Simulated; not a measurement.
Relaxed structure of CH2F2 on the (100) surface of KCl, two molecules per 78.5 Å² (the molecule's atoms stand last):

```yaml
crystal:
  lattice:
    - [8.85785, 0.00000, 0.00000]
    - [0.00000, 8.85785, 0.00000]
    - [0.00000, 0.00000, 26.15374]
  atoms:
    - { symbol: K, position: [0.25000, 0.25000, 0.30588] }
    - { symbol: K, position: [0.25000, 0.75000, 0.30588] }
    - { symbol: K, position: [0.75000, 0.25000, 0.30588] }
    - { symbol: K, position: [0.75000, 0.75000, 0.30588] }
    - { symbol: Cl, position: [0.50000, 0.50000, 0.30588] }
    - { symbol: Cl, position: [0.50000, 0.00000, 0.30588] }
    - { symbol: Cl, position: [0.00000, 0.50000, 0.30588] }
    - { symbol: Cl, position: [0.00000, 0.00000, 0.30588] }
    - { symbol: K, position: [0.49987, 0.50126, 0.42664] }
    - { symbol: K, position: [0.50141, 0.99917, 0.42573] }
    - { symbol: K, position: [0.00063, 0.50016, 0.42574] }
    - { symbol: K, position: [0.99921, 0.00028, 0.42506] }
    - { symbol: Cl, position: [0.75058, 0.74917, 0.42644] }
    - { symbol: Cl, position: [0.74939, 0.25131, 0.42519] }
    - { symbol: Cl, position: [0.24998, 0.75061, 0.42536] }
    - { symbol: Cl, position: [0.25109, 0.24988, 0.42478] }
    - { symbol: K, position: [0.75227, 0.74939, 0.54792] }
    - { symbol: K, position: [0.74814, 0.25213, 0.54397] }
    - { symbol: K, position: [0.25067, 0.75303, 0.54463] }
    - { symbol: K, position: [0.25285, 0.24553, 0.54350] }
    - { symbol: Cl, position: [0.99810, 0.00427, 0.54416] }
    - { symbol: Cl, position: [0.00145, 0.49828, 0.54560] }
    - { symbol: Cl, position: [0.50331, 0.99918, 0.54555] }
    - { symbol: Cl, position: [0.49771, 0.50102, 0.54898] }
    - { symbol: F, position: [0.15926, 0.78955, 0.65082] }
    - { symbol: C, position: [0.03190, 0.86719, 0.66646] }
    - { symbol: F, position: [0.90820, 0.77970, 0.65484] }
    - { symbol: H, position: [0.02522, 0.97226, 0.64435] }
    - { symbol: H, position: [0.03777, 0.88049, 0.70814] }
    - { symbol: F, position: [0.18580, 0.44182, 0.71605] }
    - { symbol: C, position: [0.20641, 0.43461, 0.66424] }
    - { symbol: F, position: [0.21305, 0.28299, 0.65066] }
    - { symbol: H, position: [0.31548, 0.48618, 0.65425] }
    - { symbol: H, position: [0.10918, 0.48494, 0.64452] }
```

Computed with an electronic-structure code, DFT PBE+D3(BJ), scalar-relativistic, plane waves, PAW. Cutoff 420 eV; k points 2×2×1 on the computed 34-atom cell (Γ-centred); Gaussian smearing, width 0.05 eV; no spin polarisation. The cell repeats along c with a dipole correction in the vacuum.

The slab and the molecular layer are also computed alone at these places.

Problem. How does the adsorption energy per molecule split into interaction and deformation?

Solution. E_ads = -0.326 eV: interaction of the rigid parts -0.272 eV, deformation of the slab +0.008 eV, deformation of the molecule with its lateral interactions -0.062 eV.

Problem. How much charge moves across the plane at z = 15.60 Å, midway between slab and molecule?

Solution. No net charge (under 0.01 e); half the integral of |Δρ| is 0.15 e.

Problem. How does the density difference (whole less rigid parts, positive where electrons gather), summed over the plane, run along c?

Solution.
```tsv
z (Å)	Δρ (e/Å)
6.10	0.000
6.39	0.000
6.54	0.000
6.83	0.000
6.97	0.000
7.26	0.000
7.41	0.000
7.70	0.000
7.85	0.000
8.14	0.000
8.28	0.000
8.57	0.000
8.72	0.000
9.01	0.000
9.15	0.000
9.44	0.001
9.59	0.001
9.88	0.001
10.03	0.001
10.32	0.001
10.46	0.000
10.75	-0.001
10.90	-0.001
11.19	0.000
11.33	0.001
11.62	0.003
11.77	0.002
12.06	-0.001
12.21	-0.002
12.50	-0.005
12.64	-0.006
12.93	-0.007
13.08	-0.007
13.37	-0.002
13.51	0.002
13.80	0.006
13.95	0.003
14.24	0.002
14.38	0.004
14.68	-0.006
14.82	-0.013
15.11	-0.010
15.26	-0.003
15.55	0.009
15.69	0.013
15.98	0.019
16.13	0.020
16.42	0.008
16.56	-0.010
16.85	-0.027
17.00	0.010
17.29	0.017
17.44	-0.001
17.73	-0.016
17.87	-0.014
18.16	-0.005
18.31	-0.002
18.60	0.001
18.74	0.001
19.03	0.004
19.18	0.003
19.47	0.002
19.62	0.002
19.91	0.001
20.05	0.000
20.34	0.000
20.49	0.000
20.78	0.000
20.92	0.000
21.21	0.000
```

Wall-clock times, where recorded: PBE+D3(BJ) cell relaxation (2 atoms), 1.4 s; PBE+D3(BJ) single point (3 runs, 10 to 34 atoms), 9.9 to 41 s each; PBE+D3(BJ) relaxation (4 runs, 5 to 34 atoms), 15 s to 27 min each. They ran on 4 threads of Arm Neoverse V1 or Intel Xeon Platinum 8259CL (Skylake/Cascade Lake). Launch command of the longest: `dft run input.yaml --threads 4 --pin off --max-ram 10240MiB --backend cpu --events-out ev --progress --plain --runs-dir out`. This isn't a like-for-like benchmark. The hosts were shared with other jobs. The program was a development build.
